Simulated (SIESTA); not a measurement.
Crystal: Ac.

```
Ac
1.0
     0.00000    2.65550    2.65550
     2.65550    0.00000    2.65550
     2.65550    2.65550    0.00000
Ac
1
Direct
  0.00000 0.00000 0.00000
```

```yaml
Program: SIESTA 5.4.2
Task: relaxation of cell and atoms
Functional: PBE
Potentials_or_basis: unnamed-code NC actinides (PBE files)
Basis: DZP (energy shift 0.003 Ry; two zetas on semicore shells)
Grid_cutoff: 800 Ry
Energy_shift: 0.003 Ry
k_mesh: 9 × 9 × 9
Occupations: fermi-dirac, width 0.05 eV
Spin: no spin polarisation
```

At the start: pressure 15.8 GPa; volume 37.45 Å³/atom.

Question: Where does the relaxation end?

Answer: Over 5 steps the energy falls by 237.5 meV/atom and the volume is 47.82 Å³/atom (+27.7 %); space group Fm-3m (No. 225, to 0.05 Å).

Step by step:
| step | energy change (eV) | largest force (eV/Å) | pressure (GPa) | volume (Å³) |
| --- | --- | --- | --- | --- |
| 1 | 0.0000 | 0.0000 | 15.78 | 37.45 |
| 2 | -0.2329 | 0.0000 | 4.76 | 43.86 |
| 3 | -0.2375 | 0.0000 | -0.04 | 47.82 |
| 4 | -0.2376 | 0.0000 | -0.30 | 47.78 |
| 5 | -0.2375 | 0.0000 | 0.00 | 47.82 |

Final structure:
```xyz
1
Lattice="0.0001 2.8810 2.8810 2.8810 0.0001 2.8810 2.8810 2.8810 0.0001" Properties=species:S:1:pos:R:3 pbc="T T T"
Ac    0.0000    0.0000    0.0000
```

Caveat: short orbitals over semicore shells can move pressures by several GPa; the volume moved by over 15 %; the basis of atomic orbitals isn't converged, which shifts pressures, moduli and gaps.

Cost: the PBE cell relaxation behind this needed 3.7 min (wall time) on one thread of Arm Neoverse V2. The host was shared, so the time is rough.
